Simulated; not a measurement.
TiO2:

```
Ti O
1.0
     4.81270    0.00000    0.00000
     0.00000    4.87188    0.00000
    -0.86289    0.00000    4.96659
Ti O
4 8
Direct
  0.27744 0.05281 0.21315
  0.72256 0.55281 0.28685
  0.72256 0.94719 0.78685
  0.27744 0.44719 0.71315
  0.06384 0.17697 0.85156
  0.93616 0.67697 0.64844
  0.93616 0.82303 0.14844
  0.06384 0.32303 0.35156
  0.44536 0.75763 0.46677
  0.55464 0.25763 0.03323
  0.55464 0.24237 0.53323
  0.44536 0.74237 0.96677
```

The cell comes from a database or a generator and needn't be the stable form of this composition.

```yaml
Program: an electronic-structure code
Task: relaxation of cell and atoms
Functional: revPBE
Potentials_or_basis: built-in PAW
Cutoff: "420 eV (not typed: the program's choice for these potentials)"
k_mesh: 6 × 6 × 6
Occupations: fermi-dirac, width 0.05 eV
Spin: no spin polarisation
```

At the start: volume 9.70 Å³/atom.

Q: How do energy, volume and symmetry change on relaxing?

A: It ends after 29 steps and the volume is 11.87 Å³/atom (+22.3 %); space group I4_1/amd (No. 141, to 0.05 Å).

The path:
| step | energy change (eV) | largest force (eV/Å) | volume (Å³) |
| --- | --- | --- | --- |
| 1 | 0.0000 | 0.1244 | 116.45 |
| 2 | -0.0799 | 0.1437 | 119.33 |
| 3 | -0.0887 | 0.1321 | 120.63 |
| 4 | -0.1018 | 0.1683 | 120.83 |
| 5 | -0.1117 | 0.0881 | 121.96 |
| 6 | -0.1190 | 0.0938 | 123.59 |
| 7 | -0.1365 | 0.1492 | 125.99 |
| 8 | -0.1226 | 0.5725 | 130.93 |
| 9 | -0.2719 | 0.1181 | 131.26 |
| 10 | -0.2768 | 0.0175 | 132.01 |
| 11 | -0.2772 | 0.0135 | 131.99 |
| 12 | -0.2766 | 0.0047 | 132.20 |
| 13 | -0.2767 | 0.0002 | 132.18 |
| 14 | -0.5073 | 0.0046 | 132.18 |
| 15 | -0.6219 | 0.1020 | 136.34 |
| 16 | -0.7403 | 0.2346 | 141.91 |
| 17 | -0.7034 | 0.4591 | 146.92 |
| 18 | -0.9074 | 0.1356 | 141.58 |
| 19 | -0.9165 | 0.0914 | 141.86 |
| 20 | -0.9285 | 0.0451 | 141.63 |
| 21 | -0.9312 | 0.0043 | 141.59 |
| 22 | -0.9313 | 0.0031 | 141.57 |
| 23 | -1.1343 | 0.0083 | 141.57 |
| 24 | -1.1658 | 0.0074 | 142.35 |
| 25 | -1.1667 | 0.0325 | 142.32 |
| 26 | -1.1671 | 0.0015 | 142.43 |
| 27 | -1.1729 | 0.0014 | 142.43 |
| 28 | -1.1731 | 0.0011 | 142.43 |
| 29 | -1.1731 | 0.0011 | 142.43 |

Final structure:
```xyz
12
Lattice="5.3253 0.0000 -0.8808 0.0000 5.3977 0.0000 -1.8637 0.0000 5.2632" Properties=species:S:1:pos:R:3 pbc="T T T"
Ti    0.8654    0.6744    1.0956
Ti    3.5280    3.3733    0.6552
Ti    2.5962    4.7232    3.2868
Ti   -0.0665    2.0244    3.7272
O    -1.3275    0.6752    4.3729
O     3.8572    3.3740    2.6411
O     4.7891    4.7225    0.0095
O    -0.3957    2.0237    1.7413
O     2.2669    4.7224    1.3010
O     2.1265    2.0236    0.4499
O     1.1946    0.6753    3.0815
O     1.3351    3.3741    3.9326
```

Caveat: the volume moved by over 15 %; the plane-wave basis is chosen anew once the cell has moved, so the energies of steps on either side of that aren't comparable; the pressure holds a Pulay correction of +0.6 GPa for the finite cutoff; the PAW data sets come from PBE, with cores solved anew for the run's functional, which leaves a small shift of forces and pressure.

A run of the revPBE cell relaxation behind this (12 atoms in its input) took 6.9 min on 4 threads of Arm Neoverse V1, with a peak memory of 0.87 GiB. The command was `dft run input.yaml --threads 4 --pin off --max-ram 11264MiB --backend cpu --events-out ev --progress --plain --runs-dir out`. The host was shared, so the time is rough. The program was a development build.
